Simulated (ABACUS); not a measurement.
## Pb: equation of state with BP86

Pb:

```
Pb
1.0
     0.00000    2.47502    2.47502
     2.47502    0.00000    2.47502
     2.47502    2.47502    0.00000
Pb
1
Direct
  0.00000 0.00000 0.00000
```

```yaml
Program: ABACUS 3.10.1
Task: equation of state
Functional: BP86
Potentials_or_basis: PseudoDojo NC SR 0.4.1 PBE standard
Cutoff: 857 eV
Density_cutoff: 3429 eV
Basis: plane waves
k_mesh: 7 × 7 × 7
Occupations: fermi-dirac, width 0.05 eV
Spin: no spin polarisation
Radial_cutoff_of_the_potentials_pseudo_rcut: 10 bohr
SCF_threshold_on_the_density: 1e-08
Max_SCF_steps: 100
Eigensolver: dav
Mixing: broyden
Mixing_share: 0.7
Symmetry_key: 1
Bands: 11
```

```json
{
  "Equilibrium volume": "32.50 Å³/atom (rough: see the caveat)",
  "Bulk modulus": "40 GPa (rough)"
}
```

Energy against volume, from the lowest point:
```tsv
volume (Å³/atom)	energy (meV/atom)
28.503	77.79
29.716	34.59
30.929	9.86
32.142	0.00
```

All runs of the series together: 7.2 s on 4 threads of Intel(R) Xeon(R) Platinum 8488C (Sapphire Rapids) (shared host).

Caveat: the minimum lies near or beyond the end of the volumes run; the potentials were made for another functional, which shifts forces and pressure. Spin-orbit coupling is left out, which matters for the levels of Pb.
